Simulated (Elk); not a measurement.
Doping InHg through the nuclear charge of Hg

The nuclei carry fractional charges, and the cell as many electrons: an alchemical model of alloying.

The cell is held:

```
cell (Å)
  1.7960 1.0369 4.3573
  -1.7960 1.0369 4.3573
  0.0000 -2.0738 4.3573
atom  nuclear charge  fractional position
  1  49.00  0.5000 0.5000 0.5000
  2  80.00  0.0000 0.0000 0.0000
```

The cell is entry 2300552 of the Crystallography Open Database, unrelaxed.

Computed with Elk 11.2.3 (with local patches); functional LDA, scalar-relativistic. Settings: a Γ-centred 10×10×10 k mesh, Fermi–Dirac smearing of 0.054 eV, R·Kmax = 7.5, lmax = 8, sphere radii In 2.59, Hg 2.79 bohr, no spin polarisation. Methods: all-electron APW+lo with Dirac cores.

Spin–orbit coupling is left out of the bands (the Dirac cores keep it), which matters for the heavy atoms. Elk's basis wasn't converged run by run.

Atom 2 changes charge, and the electrons follow. A fractional atom takes the basis of the next heavier element. The In 4s level counts as depth below the Fermi level (valence top where gapped). N(EF) comes from the interpolated density of states, gaps from the mesh and a band path.

```csv
charges,gap (eV),"N(EF), interpolated DOS (states/eV/atom)","sphere electrons − Z, atom 2",interstitial electrons,In 4s (eV)
79.60 (Au–Hg),0.00,0.36,-0.954,2.671,115.11
80.00 (Hg),0.00,0.39,-1.014,2.701,115.05
80.05 (Hg–Tl),0.00,0.39,-1.023,2.706,115.08
80.20 (Hg–Tl),0.00,0.41,-1.053,2.723,115.16
host + 0.20 e on a uniform background,0.00,0.40,?,2.794,115.31
```

Task: Give the missing entry: row "host + 0.20 e on a uniform background", column "sphere electrons − Z, atom 2".

Result: -0.960.

Task: One more run of the series gave gap (eV) = 0.00, N(EF), interpolated DOS (states/eV/atom) = 0.40, sphere electrons − Z, atom 2 = -1.033, interstitial electrons = 2.711, In 4s (eV) = 115.11. Which charges did it have?

Result: 80.10 (Hg–Tl). Other candidates weren't computed, and some may come near.

Task: Test the rigid-band picture on the row 80.05 (Hg–Tl).

Result: It adds 0.05 electrons a cell. With a mean N(EF) of 0.79 states/eV a cell, rigid bands would move the Fermi level by +0.06 eV. The In 4s level deepens by +0.03 eV. The two needn't agree, since the added charge also shifts the potential at the watched atom.

Time and hardware: 6 timed runs behind this (inputs of 2 atoms) took 48 to 49 s of wall time each (median 49 s), on one thread of Arm Neoverse V1. Launch command: `OMP_NUM_THREADS=1 elk`. The machines were shared, so the times are rough.
